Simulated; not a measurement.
# Strain response of CsAu

All numbers below come from DFT LDA, scalar-relativistic, plane waves, PAW. (420 eV cutoff, 8×8×8 k-mesh, Gaussian smearing of 0.02 eV, no spin polarisation)

The relaxed crystal:

```
Cs Au
1.0
     4.04717    0.00000    0.00000
     0.00000    4.04717    0.00000
     0.00000    0.00000    4.04717
Cs Au
1 1
Direct
  0.50000 0.50000 0.50000
  0.00000 0.00000 0.00000
```

Deformation: biaxial strain in the a-b plane, with the length and tilt of c and the atoms relaxed, all within the symmetry that the strain leaves. Energies are extrapolated to zero smearing. Gaps are Kohn–Sham gaps over the whole zone.

Spin-orbit coupling is left out, which matters for the bands and energies of heavy elements.

Q: Give the structure at +2.0 %.

A:
```
Cs Au
1.0
     4.12812    0.00000    0.00000
     0.00000    4.12812    0.00000
     0.00000    0.00000    3.93528
Cs Au
1 1
Direct
  0.50000 0.50000 0.50000
  0.00000 0.00000 0.00000
```
Space group P4/mmm (123), 1.9 meV/atom over the relaxed crystal.

Timing: 14 of the runs behind this (inputs of 2 atoms) needed 1.3 to 27 s of wall time each (median 9 s), on one thread of Arm Neoverse V1 or Intel Xeon 6975P-C (Granite Rapids). The hosts were shared, so the times are rough. The program was a development build.
